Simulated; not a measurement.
## Ti$_{3}$AlC: a faulty run and its cure

Someone meant to compute Ti$_{3}$AlC with PBE, plane waves and PAW and wrote this input.

```yaml
crystal:
  lattice:
    - [4.16993733, 0.0, 0.0]
    - [0.0, 4.16993733, 0.0]
    - [0.0, 0.0, 4.16993733]
  atoms:
    - { symbol: Ti, position: [0.5, 0.5, 0.0] }
    - { symbol: Ti, position: [0.5, 0.0, 0.5] }
    - { symbol: Ti, position: [0.0, 0.5, 0.5] }
    - { symbol: Al, position: [0.0, 0.0, 0.0] }
    - { symbol: C, position: [0.5, 0.5, 0.5] }
basis:
  ecutwfc: 130
kpoints:
  mp_grid: { grid: [8, 8, 8] }
hamiltonian:
  xc: pbe
scf:
  occupations: { method: gaussian, width: 0.1 }
  max_iter: 72
output:
  forces: true
  stress: true
  eigenvalues: true
```

Command:

```bash
dft run input.yaml --threads 1 --pin off --max-ram 2560MiB --backend cpu --events-out ev --progress --plain --runs-dir out
```

From the log (HF is the Harris–Foulkes energy, dr2 the density residual in eV):

```text
Pseudopotential: Ti, paw, valence charge 12, recommended cutoff 420 eV (normal)
Pseudopotential: Al, paw, valence charge 3, recommended cutoff 420 eV (normal)
Pseudopotential: C, paw, valence charge 4, recommended cutoff 420 eV (normal)
Crystal: 5 atoms, lattice volume = 72.508 Å³
Basis set: ecut = 130 eV, 251 PW (Γ), exchange–correlation on 32×32×32 points (8 copies of the dense FFT grid, shifted against one another)
Bands: 27, of which v1, the nominal top of the filled ones, is band 22 counted from 1 (21 counted from 0)
Symmetry: 48 space group operations
Space group: Pm-3m (ITA 221), of the structure as read, at distance tolerance 4.2e-5 Å
k-points: 35 of 512
Initial density: superposition of atomic densities, corrected by the library's trained network
SCF iter   1: HF=-8190.063183 eV  Δρ=2.95e-1  dr2=4.40e1
SCF iter   2: HF=-8167.868359 eV  Δρ=1.51e-1  dr2=1.10e1
SCF iter   3: HF=-8161.541730 eV  Δρ=2.01e-2  dr2=3.96e-1
automatic band count: the SCF goes on with 32 bands, as 27 were too few: the levels above may hold too much charge
SCF iter   4: HF=-8161.543590 eV  Δρ=4.04e-3  dr2=8.06e-3
   ...
SCF iter   8: HF=-8161.512053 eV  Δρ=3.24e-5  dr2=7.54e-7
SCF iter   9: HF=-8161.512053 eV  Δρ=3.52e-5  dr2=9.17e-7
SCF iter  10: F=-8161.512052 eV  HF=-8161.512052 eV  Δρ=7.79e-6  dr2=3.98e-8
SCF 1 converged in 10 iterations: F = -8161.512052 eV  dr2 = 3.98e-8
SCF converged after 10 iterations
Free energy (F): -8161.512052 eV
E sigma→0 (E₀):  -8161.500745 eV
Entropy (-TS):   -0.022616 eV (-4.523 meV/atom)
Fermi energy:    13.225999 eV
--- Forces (eV/Å), atoms counted from 1 ---
  atom   1  Ti     0.00000000     0.00000000     0.00000000
  atom   2  Ti     0.00000000    -0.00000000     0.00000000
  atom   3  Ti     0.00000000    -0.00000000     0.00000000
  atom   4  Al    -0.00000000    -0.00000000    -0.00000000
  atom   5  C      0.00000000     0.00000000    -0.00000000
--- Stress (GPa, compression-positive) ---
      -10.006186      -0.000000       0.000000
        0.000000     -10.006186       0.000000
        0.000000       0.000000     -10.006186
  P = ⅓ Tr σ = -10.0062 GPa (-100.062 kbar)
```

**Question.** The run converged, but its numbers aren't those of the intended crystal and state. Why?

**Answer.** The fault is a cutoff far under the potentials' need. The plane waves can't represent the pseudo-wavefunctions. The cure is the recommended cutoff.

Fix (which also takes the iteration limit of the reference run):

```diff
 basis:
-  ecutwfc: 130
+  ecutwfc: 420
 scf:
-  max_iter: 72
```

Result of the mended run: no gap, a pressure of 1.00 GPa. The faulty run's energy lay 25.79 eV per atom higher.

The mended run took 9.3 s on 1 thread of Intel(R) Xeon(R) Processor @ 2.50GHz (Skylake/Cascade Lake), on a shared host, peak memory 0.39 GiB.